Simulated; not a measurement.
What a change of settings does to a run on LuP

Structure from Materials Project entry mp-10192 (possibly hypothetical), not relaxed further. The listed cell was then made from it by scaling, straining or moving an atom.

First run: DFT, LDA, all-electron LAPW, scalar-relativistic.

Command: `dft run input.yaml --threads 1 --pin off --max-ram 2048MiB --backend cpu --events-out ev --progress --plain --runs-dir out` The run took about 120 s on 1 thread of a shared machine.

```yaml
crystal:
  lattice:
    - [0.0, 2.7618574834, 2.7618574834]
    - [2.7618574834, 0.0, 2.7618574834]
    - [2.7618574834, 2.7618574834, 0.0]
  atoms:
    - { symbol: Lu, position: [0.0, 0.0, 0.0] }
    - { symbol: P, position: [0.5, 0.5, 0.5512050317] }
kpoints:
  mp_grid: { grid: [11, 11, 11] }
scf:
  occupations: { method: fermi_dirac, width: 0.03 }
hamiltonian:
  xc: lda
  pseudopotentials: { kind: all_electron, lapw: { basis_error: 0.0005 } }
output:
  forces: true
  stress: true
  eigenvalues: true
```

Result: converged; pressure -4.87 GPa; largest force 1.007 eV/Å; no gap on the k mesh; 8 SCF iterations.

No spin–orbit coupling, which matters for the heavy atoms here.

A second run of a changed input logged this at its end:

```
Error: YAML parse error: error: line 20 column 3: unknown field `eigenvalue`, expected one of write_density, write_potential, write_potential_components, volumetric_format, write_bands, fatbands, populations, hubbard, elf, band_densities, bader, dos, optics, efg, charged_corrections, wannier, polarization, topological_invariants, transmission, current_voltage, crpa, pair_interaction, rpa_energy, embedding, core_levels, xc_energy_on_converged_density, boltztrap, local_orbitals, orbitals, eigenstates, states_by_energy, atomic_orbital_hamiltonian, active_space, given_orbital_levels, support_matrices, forces, stress, cutoff_correction, eigenvalues, band_residual_tolerance, publish_guard_bands
  --> <input>:20:3
   |
18 |   forces: true
19 |   stress: true
20 |   eigenvalue: true
   |   ^ unknown field `eigenvalue`, expected one of write_density, write_potential, write_potential_components, volumetric_format, write_bands, fatbands, populations, hubbard, elf, band_densities, bader, dos, optics, efg, charged_corrections, wannier, polarization, topological_invariants, transmission, current_voltage, crpa, pair_interaction, rpa_energy, embedding, core_levels, xc_energy_on_converged_density, boltztrap, local_orbitals, orbitals, eigenstates, states_by_energy, atomic_orbital_hamiltonian, active_space, given_orbital_levels, support_matrices, forces, stress, cutoff_correction, eigenvalues, band_residual_tolerance, publish_guard_bands
```

Q: What was wrong with the input?

A: A misspelt key, by this change (others could give a like log):
```diff
@@ -11,4 +11,5 @@
 scf:
   occupations: { method: fermi_dirac, width: 0.03 }
+  max_iter: 75
 hamiltonian:
   xc: lda
@@ -17,4 +18,4 @@
   forces: true
   stress: true
-  eigenvalues: true
+  eigenvalue: true
```
